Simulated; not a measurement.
# As2Ru (Anduoite) (Pnnm): relaxation of cell and atoms with r2SCAN

Aim: the relaxation of cell and atoms of As2Ru (Anduoite) with r2SCAN.

Program: an electronic-structure code. These are calculated values, not measurements. Logs are shortened: lines on timing, memory, paths and dates and some standing lists are left out, and cuts for length are marked.

### 1 Starting point

Symmetry: Pnnm, No. 58, orthorhombic system. The conventional cell has a = 5.428 Å, b = 6.183 Å, c = 2.969 Å, α = 90.00°, β = 90.00°, γ = 90.00°. Around Ru (site symmetry 2/m) lie 6 As at 2.45 to 2.47 Å. As (site symmetry m) has 3 Ru at 2.45 to 2.47 Å and 1 As at 2.48 Å as nearest neighbours.

### 2 Relaxation of cell and atoms, r2SCAN

input.yaml

```yaml
crystal:
  lattice:
    - [5.4279, 0.0, 0.0]
    - [0.0, 6.1834, 0.0]
    - [0.0, 0.0, 2.9685]
  atoms:
    - { symbol: Ru, position: [0.5, 0.5, 0.5] }
    - { symbol: Ru, position: [0.0, 0.0, 0.0] }
    - { symbol: As, position: [0.33, 0.8666, 0.5] }
    - { symbol: As, position: [0.67, 0.1334, 0.5] }
    - { symbol: As, position: [0.83, 0.6334, 0.0] }
    - { symbol: As, position: [0.17, 0.3666, 0.0] }
hamiltonian:
  xc: r2scan
  pseudopotentials: { kind: paw }
kpoints:
  mp_grid: { grid: [5, 5, 9] }
scf:
  occupations: { method: fermi_dirac, width: 0.05 }
output:
  forces: true
  stress: true
  eigenvalues: true
  write_density: true
  write_potential: true
  elf: true
  volumetric_format: npy
relax:
  f_tol: 0.01
  max_steps: 40
  cell: { stress_tol: 0.05 }
```

Potentials or basis: built-in PAW.

Run with:

```console
$ dft run input.yaml --threads 2 --pin off --max-ram 5632MiB --backend cpu --events-out ev --progress --plain --runs-dir out
```

The program printed:

```text
Warning: RAYON_NUM_THREADS=2 ignored (pool sized by the plan → 2); use --threads N
Engine: dft, x86_64-unknown-linux-gnu
Pseudopotentials: kind: paw
Pseudopotential: Ru, paw, valence charge 16, recommended cutoff 500 eV (meta_gga), Ru.paw
Pseudopotential: As, paw, valence charge 15, recommended cutoff 500 eV (meta_gga), As.paw
Functional definition: r2SCAN
  parameter k0 = 0.174
  parameter k1 = 0.065
  parameter a1 = 4.9479
  exchange = r2scan_x(k0 = k0, k1 = k1, a1 = a1)
  correlation = r2scan_c
Crystal: 6 atoms, lattice volume = 99.631 Å³
Basis set: ecut = 500 eV, 2555 PW (Γ), exchange–correlation on 160×192×96 points (64 copies of the dense FFT grid, shifted against one another)
Bands: 56, of which v1, the nominal top of the filled ones, is band 46 counted from 1 (45 counted from 0)
Symmetry: 8 space group operations
Space group: Pnnm (ITA 58), of the structure as read, at distance tolerance 4.6e-5 Å
k-points: 45 of 225
Non-local potential: Ru, projectors of the file, l = 0: 3, l = 1: 2, l = 2: 2, l = 3: 1
Non-local potential: As, projectors of the file, l = 0: 2, l = 1: 2, l = 2: 3, l = 3: 1
PAW form: soft (Blöchl's): semilocal exchange-correlation on the pseudo side does not see the compensation charge
PAW frozen core: Ru, regenerated for the run's functional (the file was generated under x = pbe(κ = 0.804, μ = 0.2195149727645171), c = pbe(β = 0.06672455060314922))
PAW frozen core: As, regenerated for the run's functional (the file was generated under x = pbe(κ = 0.804, μ = 0.2195149727645171), c = pbe(β = 0.06672455060314922))
PAW one-centre angular grid: Ru, 590 points (default); XC on 160 Gauss nodes
PAW one-centre angular grid: As, 590 points (default); XC on 160 Gauss nodes
Initial density: superposition of atomic densities (neutral atoms: chi_scale 0, normalization atom), corrected by the library's trained network
Initial wavefunctions: pseudopotential atomic-orbital guess
Functional: x = r2scan, c = r2scan; τ floored in thin density (d = 2e-4 eV/Å³)
SCF iter   1: F=—  HF=-31242.351516 eV  |F-HF|=—  |Δ(HF+E_count)|=         —  Δρ=7.16e-3  dr2=2.07e-2  dr2_τ=6.53e-2  ethr=1.77e-3  ⟨swp⟩=6.0  Hψ=8635  notcnv=0  defer=15
preconditioner: auto → Resta (q_TF=auto, 2.692 Å⁻¹)  ε∞=6.8  [insulator: Δε(μ)=0.711 eV  Ē_g=9.270 eV  σ=0.050 eV  W_gap=1.00  n_scr=38 (ndim 8)  ℏωp=22.3 eV  f_vac=0.000  D(μ)=0.00/eV (n_scr^D=0)  ε∞_Penn≈6.8]
SCF iter   2: F=—  HF=-31242.428860 eV  |F-HF|=—  |Δ(HF+E_count)|=   7.73e-2  Δρ=4.41e-3  dr2=1.26e-2  dr2_τ=4.60e-4  ethr=2.25e-5  ⟨swp⟩=2.0  Hψ=5344  notcnv=0  defer=95
SCF iter   3: F=—  HF=-31242.429697 eV  |F-HF|=—  |Δ(HF+E_count)|=   8.37e-4  Δρ=2.48e-3  dr2=3.52e-3  dr2_τ=2.13e-4  ethr=1.37e-5  ⟨swp⟩=1.2  Hψ=2452  notcnv=0  defer=95
SCF iter   4: F=—  HF=-31242.430702 eV  |F-HF|=—  |Δ(HF+E_count)|=   1.00e-3  Δρ=7.44e-4  dr2=9.02e-4  dr2_τ=1.07e-4  ethr=3.83e-6  ⟨swp⟩=2.0  Hψ=4389  notcnv=0  defer=95
SCF iter   5: F=—  HF=-31242.430617 eV  |F-HF|=—  |Δ(HF+E_count)|=   8.52e-5  Δρ=2.38e-4  dr2=3.30e-5  dr2_τ=1.42e-6  ethr=9.81e-7  ⟨swp⟩=3.0  Hψ=4462  notcnv=0  defer=95
SCF iter   6: F=—  HF=-31242.430626 eV  |F-HF|=—  |Δ(HF+E_count)|=   9.68e-6  Δρ=3.95e-5  dr2=2.10e-6  dr2_τ=7.98e-8  ethr=3.59e-8  ⟨swp⟩=3.0  Hψ=4563  notcnv=0  defer=95
SCF iter   7: F=-31242.430627 eV  HF=-31242.430627 eV  |F-HF|=6.14e-9  |Δ(HF+E_count)|=   4.30e-7  Δρ=9.20e-6  dr2=6.50e-8  dr2_τ=4.16e-9  ethr=1.09e-10  ⟨swp⟩=12.1  Hψ=17940  notcnv=0
SCF 1 converged in 7 iterations: F = -31242.430627 eV  dr2 = 6.50e-8
relax step   1: F+E_penalty+E_count = -31242.43062673 eV  Δ(F+E_penalty+E_count) = +0.000e0 eV  max|allowed force component| = 1.635e-2 eV/Å  Δτ_max = 0.0000 Å  P = +2.337 GPa  Ω = 99.631 Å³  (7 SCF iters, dr2 threshold 1.00e-7 eV, accepted)
Crystal: 6 atoms, lattice volume = 102.354 Å³
Basis set: ecut = 500 eV, 2607 PW (Γ), exchange–correlation on 160×192×96 points (64 copies of the dense FFT grid, shifted against one another)
Initial density: handed on by an earlier stage of this run
Initial wavefunctions: those handed on with the density
iter 1 solved again at ethr=9.41e-6 eV; its pass at ethr=3.10e-3 eV (dr2=8.66e-3 eV) is discarded
SCF iter   1: F=—  HF=-31242.354477 eV  |F-HF|=—  |Δ(HF+E_count)|=         —  Δρ=3.06e-3  dr2=9.23e-3  dr2_τ=6.27e-2  ethr=9.41e-6  ⟨swp⟩=2.0  Hψ=13207  notcnv=0
preconditioner: auto → Resta (q_TF=auto, 2.680 Å⁻¹)  ε∞=6.9  [insulator: Δε(μ)=0.697 eV  Ē_g=9.062 eV  σ=0.050 eV  W_gap=1.00  n_scr=38 (ndim 8)  ℏωp=22.0 eV  f_vac=0.000  D(μ)=0.00/eV (n_scr^D=0)  ε∞_Penn≈6.9]
SCF iter   2: F=—  HF=-31242.427185 eV  |F-HF|=—  |Δ(HF+E_count)|=   7.27e-2  Δρ=1.67e-3  dr2=1.84e-3  dr2_τ=9.26e-5  ethr=9.41e-6  ⟨swp⟩=2.0  Hψ=5041  notcnv=0
[... 49 lines left out ...]
SCF iter   3: F=—  HF=-31242.443523 eV  |F-HF|=—  |Δ(HF+E_count)|=   1.92e-7  Δρ=1.02e-5  dr2=1.33e-7  dr2_τ=1.60e-8  ethr=4.02e-10  ⟨swp⟩=2.0  Hψ=3317  notcnv=0
SCF iter   4: F=-31242.443523 eV  HF=-31242.443523 eV  |F-HF|=3.74e-9  |Δ(HF+E_count)|=   1.12e-8  Δρ=2.59e-6  dr2=6.54e-9  dr2_τ=6.88e-10  ethr=7.28e-12  ⟨swp⟩=6.0  Hψ=15396  notcnv=0
SCF 6 converged in 4 iterations: F = -31242.443523 eV  dr2 = 6.54e-9
relax step   6: F+E_penalty+E_count = -31242.44352270 eV  Δ(F+E_penalty+E_count) = -1.909e-5 eV  max|allowed force component| = 7.685e-5 eV/Å  Δτ_max = 0.0007 Å  P = -0.000 GPa  Ω = 101.148 Å³  energy of the carried Pulay correction = -4.948e-4 eV  (4 SCF iters, dr2 threshold 6.70e-9 eV, accepted)
Initial wavefunctions: pseudopotential atomic-orbital guess (no wavefunctions were taken with the density)
iter 1 solved again at ethr=5.53e-8 eV; its pass at ethr=3.10e-3 eV (dr2=5.09e-5 eV) is discarded
SCF iter   1: F=—  HF=-31242.443790 eV  |F-HF|=—  |Δ(HF+E_count)|=         —  Δρ=1.86e-4  dr2=7.69e-7  dr2_τ=1.68e-6  ethr=5.53e-8  ⟨swp⟩=3.4  Hψ=15838  notcnv=0
SCF iter   2: F=—  HF=-31242.443977 eV  |F-HF|=—  |Δ(HF+E_count)|=   1.87e-4  Δρ=9.40e-5  dr2=1.97e-7  dr2_τ=2.29e-6  ethr=8.36e-10  ⟨swp⟩=2.0  Hψ=3330  notcnv=0
SCF iter   3: F=—  HF=-31242.444046 eV  |F-HF|=—  |Δ(HF+E_count)|=   6.87e-5  Δρ=4.24e-6  dr2=2.03e-9  dr2_τ=4.32e-9  ethr=2.15e-10  ⟨swp⟩=2.0  Hψ=4468  notcnv=0
SCF iter   4: F=—  HF=-31242.444046 eV  |F-HF|=—  |Δ(HF+E_count)|=   1.17e-7  Δρ=1.08e-6  dr2=8.53e-10  dr2_τ=8.32e-11  ethr=2.21e-12  ⟨swp⟩=2.0  Hψ=4582  notcnv=0
SCF iter   5: F=—  HF=-31242.444046 eV  |F-HF|=—  |Δ(HF+E_count)|=  5.93e-10  Δρ=5.62e-7  dr2=3.51e-10  dr2_τ=6.97e-11  ethr=1.00e-12  ⟨swp⟩=2.0  Hψ=4472  notcnv=0
SCF iter   6: F=-31242.444046 eV  HF=-31242.444046 eV  |F-HF|=3.64e-12  |Δ(HF+E_count)|=  4.00e-11  Δρ=1.40e-7  dr2=2.30e-11  dr2_τ=2.30e-12  ethr=1.00e-12  ⟨swp⟩=5.5  Hψ=11660  notcnv=0
SCF 7 converged in 6 iterations: F = -31242.444046 eV  dr2 = 2.30e-11
relax step   7: F+E_penalty+E_count = -31242.44404593 eV  Δ(F+E_penalty+E_count) = -5.232e-4 eV  max|allowed force component| = 8.256e-5 eV/Å  Δτ_max = 0.0000 Å  P = +0.003 GPa  Ω = 101.148 Å³  stress off target by 7.53e-3 GPa  SCF on the basis re-selected at this cell (its energy is not comparable with the rows above)  (6 SCF iters)
basis re-selected at this cell: Δ(F+E_penalty+E_count) = -5.232e-4 eV, ΔP = +0.003 GPa vs the last step (what re-selecting the basis moved, of the pressure what is left beyond the Pulay correction that the steps carried, after the strain that the cell walked since its last selection, with what the two solves' SCF thresholds leave and, on support functions, any second-order correction that the steps lacked; it is no measure of the basis error at this ecutwfc). This SCF's stress stands 7.53e-3 GPa from its target on what of the cell is left free (relax.cell.stress_tol is 5.00e-2 GPa) and its largest allowed force component is 8.26e-5 eV/Å (relax.f_tol is 1.00e-2 eV/Å): within both
SCF converged after 6 iterations
Free energy (F): -31242.444046 eV
Harris-Foulkes:  -31242.444046 eV  (|F-HF|=3.64e-12)
Internal energy: -31242.444001 eV  (E = F + TS)
E sigma→0 (E₀):  -31242.444024 eV
Entropy (-TS):   -0.000045 eV (-0.007 meV/atom)
Fermi energy:    15.022295 eV
--- Per-component energies (eV) ---
  E_band       = -1070.573152
  E_kinetic    = 1446.014933
  E_local      = -8969.952729  (includes V_loc(G=0)·N_el)
  E_nonlocal   = -1989.883171
  E_hartree    = 4422.829951
  E_xc         = -667.674516
  E_vxc        = -874.875815  (∫ρ·V_xc dr)
  E_paw        = -14352.755889  (= ΣΔE_a)
  E_vpaw       = 417.144754  (= ΣTr[D̂ρ^β])
  E_aug_tail   = 0.000150  (compensation charges beyond the density's cutoff)
  E_vtau       = 55.319220  (kinetic-family band-sum trace: ∫τ·v_τ [+ j·A + Jᵃ·Aᵃ] dr)
  E_ewald      = -11124.571188
  E_core_change = -6.451542  (= ΣΔE_core)
  E_smearing   = -0.000045  (= −TS)
  E_closure    = 0.000000  (closes the sum)
  Σ components = -31242.444046   (vs F -31242.444046, Δ=0.00e0)
--- Forces (eV/Å), atoms counted from 1 ---
  atom   1  Ru    -0.00000000    -0.00000000     0.00000000
  atom   2  Ru    -0.00000000     0.00000000     0.00000000
  atom   3  As     0.00000782     0.00008256     0.00000000
  atom   4  As    -0.00000782    -0.00008256    -0.00000000
  atom   5  As     0.00000782    -0.00008256     0.00000000
  atom   6  As    -0.00000782     0.00008256    -0.00000000
  max |Σ_I F_I| component: 4.34e-19 eV/Å
--- Stress (GPa, compression-positive) ---
        0.002439      -0.000000       0.000000
       -0.000000      -0.001739       0.000000
        0.000000       0.000000       0.007526
  P = ⅓ Tr σ = 0.0027 GPa (0.027 kbar)
--- Band table (eV; the first three rows and the last of 45) ---
  k-point 0: bands = ["-59.4923", "-59.4919", "-28.8491", "-28.8490", "-28.7653", "-28.7644", "-28.5726", "-28.5724", "-21.4422", "-21.4400", "-21.3948", "-21.3901", "-21.3772", "-21.3765", "-21.3619", "-21.3585", "-21.3153", "-21.3122", "-21.3070", "-21.3069", "-21.2991", "-21.2965", "-21.2939", "-21.2936", "-21.2656", "-21.2602", "-21.2393", "-21.2369", "0.4295", "2.3215", "4.0725", "4.5224", "8.4817", "9.3867", "10.2928", "11.2042", "11.2053", "12.0319", "12.2585", "12.8320", "12.9622", "12.9638", "13.6705", "14.2362", "14.2669", "14.3639", "16.8401", "17.6562", "18.6416", "18.7827", "19.3487", "21.3771", "21.4782", "21.6885", "21.9532", "23.9447"]
  k-point 1: bands = ["-59.4904", "-59.4900", "-28.8463", "-28.8461", "-28.7898", "-28.7890", "-28.5703", "-28.5701", "-21.4388", "-21.4367", "-21.3963", "-21.3919", "-21.3729", "-21.3721", "-21.3623", "-21.3592", "-21.3157", "-21.3130", "-21.3088", "-21.3088", "-21.2974", "-21.2965", "-21.2939", "-21.2922", "-21.2650", "-21.2599", "-21.2392", "-21.2371", "0.6255", "2.4848", "4.1954", "4.6198", "8.6945", "9.6133", "10.5020", "10.9099", "11.3503", "11.7306", "12.1457", "12.8091", "13.2006", "13.2096", "13.6312", "13.9524", "14.1371", "14.1802", "15.9527", "17.5020", "17.7029", "18.7968", "19.6505", "20.5142", "20.5217", "21.4619", "21.9267", "24.2904"]
  k-point 2: bands = ["-59.4855", "-59.4852", "-28.8516", "-28.8508", "-28.8391", "-28.8389", "-28.5644", "-28.5642", "-21.4304", "-21.4287", "-21.4001", "-21.3964", "-21.3632", "-21.3619", "-21.3612", "-21.3610", "-21.3165", "-21.3148", "-21.3133", "-21.3132", "-21.2966", "-21.2940", "-21.2927", "-21.2886", "-21.2636", "-21.2594", "-21.2390", "-21.2376", "1.1962", "2.9369", "4.5357", "4.8817", "9.2727", "10.2680", "10.3715", "10.9275", "11.2546", "11.3032", "11.8223", "12.4175", "12.8761", "13.4452", "13.5145", "13.8681", "13.8873", "13.8986", "15.3313", "16.0468", "17.6067", "18.2090", "18.5046", "19.7809", "20.3700", "21.1429", "22.5434", "23.0512"]
  k-point 44: bands = ["-59.4763", "-59.4763", "-28.9660", "-28.9660", "-28.8255", "-28.8255", "-28.5532", "-28.5532", "-21.4154", "-21.4153", "-21.4029", "-21.4029", "-21.3689", "-21.3689", "-21.3418", "-21.3418", "-21.3238", "-21.3236", "-21.3139", "-21.3137", "-21.2967", "-21.2965", "-21.2802", "-21.2800", "-21.2586", "-21.2585", "-21.2406", "-21.2406", "3.3457", "3.4051", "5.5439", "5.6122", "8.9788", "9.0305", "9.7302", "9.8737", "10.8990", "11.1561", "11.5522", "11.9109", "12.6859", "13.0203", "13.3119", "13.3270", "14.4418", "14.4959", "16.0623", "16.1807", "17.7947", "17.9047", "18.6403", "19.0639", "19.9786", "20.6304", "21.6333", "22.0769"]
--- Relaxed structure (6 steps of the walk, 5 accepted, 1 SCFs on fresh bases) ---
  F+E_penalty+E_count = -31242.44404593 eV   max|allowed force component| = 8.256e-5 eV/Å   (the final SCF, on the basis selected at the relaxed cell)
  cell:  # Å, volume = 101.1477 Å³
    - [5.435078442179886, 0.0, 0.0]
    - [0.0, 6.202052071128479, 0.0]
    - [0.0, 0.0, 3.0006474548585205]
  atoms:
    - { symbol: Ru, position: [0.49999999999999994, 0.5000000000000001, 0.5] }
    - { symbol: Ru, position: [1.6645513189347389e-21, 2.9223463156340752e-21, 0.0] }
    - { symbol: As, position: [0.32915844139265854, 0.8667464168905015, 0.5] }
    - { symbol: As, position: [0.6708415586073413, 0.1332535831094986, 0.5] }
    - { symbol: As, position: [0.8291584413926583, 0.6332535831094986, 0.0] }
    - { symbol: As, position: [0.1708415586073414, 0.3667464168905013, 0.0] }
```

Wall time 94 s (2 threads of Intel Xeon Platinum 8375C at 2.90GHz (Ice Lake), shared host); peak memory 0.81 GiB.

What came out:

```yaml
Free_energy: -31242.4440 eV
Relaxed_volume: 16.86 Å³/atom
Relaxed_cell: a = 5.435 Å, b = 6.202 Å, c = 3.001 Å, α = 90.00°, β = 90.00°, γ = 90.00°
Space_group_after_relaxing_to_0.05_Å: Pnnm (No. 58)
Energy_gained_by_relaxing: 2.2 meV/atom
Ionic_steps: 6
Pressure_after_relaxing: 0.0 GPa
Band_gap_on_the_k_mesh: 0.69 eV, indirect (least direct gap 1.00 eV)
```

The path:
```tsv
step	energy change (eV)	largest force (eV/Å)	volume (Å³)
1	0.0000	0.0164	99.63
2	-0.0127	0.0092	101.17
3	-0.0129	0.0106	101.13
4	-0.0129	0.0120	101.15
5	-0.0129	0.0001	101.15
6	-0.0134	0.0001	101.15
```

Final structure:
```
Ru As
1.0
     5.43508    0.00000    0.00000
     0.00000    6.20205    0.00000
     0.00000    0.00000    3.00065
Ru As
2 4
Direct
  0.50000 0.50000 0.50000
  0.00000 0.00000 0.00000
  0.32916 0.86675 0.50000
  0.67084 0.13325 0.50000
  0.82916 0.63325 0.00000
  0.17084 0.36675 0.00000
```

Caveat: odd divisions of the mesh miss points on the zone boundary, where band edges often lie, so the gap on the mesh can be too wide; the plane-wave basis is chosen anew once the cell has moved, so the energies of steps on either side of that aren't comparable; the PAW data sets come from PBE, with cores solved anew for the run's functional, which leaves a small shift of forces and pressure. r2SCAN opens gaps a little over a GGA but as a rule still falls short of measured ones.
